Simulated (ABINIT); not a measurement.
The system is SrC2.

```xyz
3
Lattice="-2.0572 2.0572 3.3830 2.0572 -2.0572 3.3830 2.0572 2.0572 -3.3830" Properties=species:S:1:pos:R:3 pbc="T T T"
Sr    0.0000    0.0000    0.0000
C     0.0000    0.0000    3.9784
C     0.0000    0.0000    2.7876
```

```yaml
Program: ABINIT 10.8.3 (patched build)
Task: relaxation of cell and atoms
Functional: PBEsol
Potentials_or_basis: PseudoDojo NC SR PBEsol v0.4.1 standard
Cutoff: 1116 eV
k_mesh: 7 × 7 × 7
Occupations: fermi-dirac, width 0.05 eV
Spin: no spin polarisation
```

At the start: pressure 5.3 GPa; volume 19.09 Å³/atom.

Problem. How do energy, volume and symmetry change on relaxing?

Solution. Over 14 steps the energy falls by 80.6 meV/atom and the volume is 18.45 Å³/atom (-3.4 %); space group I4/mmm (No. 139, to 0.05 Å).

Step by step:
```tsv
step	energy change (eV)	largest force (eV/Å)	pressure (GPa)	volume (Å³)
1	0.0000	6.8506	5.27	57.27
2	0.0609	5.3355	-8.38	58.18
3	-0.2184	1.2709	-3.14	57.38
4	-0.2335	0.5251	-0.78	56.86
5	-0.2364	0.1401	-1.05	56.71
6	-0.2395	0.1410	-0.88	56.18
7	-0.2412	0.1660	-0.34	55.57
8	-0.2415	0.0627	-0.06	55.39
9	-0.2416	0.0046	0.02	55.37
10	-0.2416	0.0250	0.05	55.36
11	-0.2416	0.0322	0.04	55.35
12	-0.2416	0.0139	0.02	55.35
13	-0.2416	0.0020	0.00	55.35
14	-0.2417	0.0001	0.00	55.35
```

Final structure:
```
Sr C
1.0
    -2.02556    2.02556    3.37239
     2.02556   -2.02556    3.37239
     2.02556    2.02556   -3.37239
Sr C
1 2
Direct
  0.00000 0.00000 0.00000
  0.59357 0.59357 0.00000
  0.40643 0.40643 0.00000
```

A run of the PBEsol cell relaxation behind this (3 atoms in its input) took 7 min (wall time) on 4 MPI ranks of Arm Neoverse V1. The command was `mpirun --bind-to none -np 4 abinit run.abi > log 2>&1`. The host was shared, so the time is rough.
